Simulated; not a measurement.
The system is CdS.

```
CELL_PARAMETERS angstrom
4.26117 0.00000 0.00000
-2.13058 3.69028 0.00000
0.00000 0.00000 5.80417
ATOMIC_POSITIONS crystal
Cd 0.00000 0.00000 0.44269
S 0.66667 0.33333 0.43431
```

Measurements of this composition are mostly on another form, of space group No. 186.

| Quantity | Value |
| --- | --- |
| Program | unnamed code |
| Task | relaxation of cell and atoms |
| Functional | LDA |
| Potentials or basis | built-in PAW |
| Cutoff | 420 eV (not typed: the program's choice for these potentials) |
| k mesh | 7 × 7 × 5 |
| Occupations | fermi-dirac, width 0.05 eV |
| Spin | no spin polarisation |

At the start: volume 45.64 Å³/atom.

**Question.** How do energy, volume and symmetry change on relaxing?

**Answer.** It ends after 16 steps and the volume is 28.87 Å³/atom (-36.7 %); space group P3m1 (No. 156, to 0.05 Å).

The path:
```
step  energy change (eV)  largest force (eV/Å)  volume (Å³)
   1              0.0000                0.0266        91.27
   2             -0.0623                0.0086        86.53
   3             -0.0635                0.0049        85.55
   4             -0.0638                0.0048        85.35
   5             -0.0675                0.0009        81.48
   6             -0.0726                0.0017        77.34
   7             -0.0798                0.0016        73.06
   8             -0.0884                0.0017        68.84
   9             -0.0966                0.0083        64.60
  10             -0.0988                0.0223        60.20
  11             -0.1026                0.0393        60.26
  12             -0.1069                0.0170        59.33
  13             -0.1079                0.0112        57.41
  14             -0.1078                0.0024        57.86
  15             -0.1080                0.0009        57.75
  16             -0.1065                0.0009        57.75
```

Final structure:
```
Cd S
1.0
     4.09431    0.00000    0.00000
    -2.04716    3.54578    0.00000
     0.00000    0.00000    3.97778
Cd S
1 1
Direct
  0.00000 0.00000 0.38281
  0.66667 0.33333 0.49419
```

Caveat: the volume moved by over 15 %; the plane-wave basis is chosen anew once the cell has moved, so the energies of steps on either side of that aren't comparable; the PAW data sets come from PBE, with cores solved anew for the run's functional, which leaves a small shift of forces and pressure.

Time and hardware: the LDA cell relaxation behind this (2 atoms in its input) needed 47 s on 2 threads of Arm Neoverse V1, with a peak memory of 0.38 GiB. The command was `dft run input.yaml --threads 2 --pin off --max-ram 5632MiB --backend cpu --events-out ev --progress --plain --runs-dir out`. The host was shared with other jobs. The program was a development build.
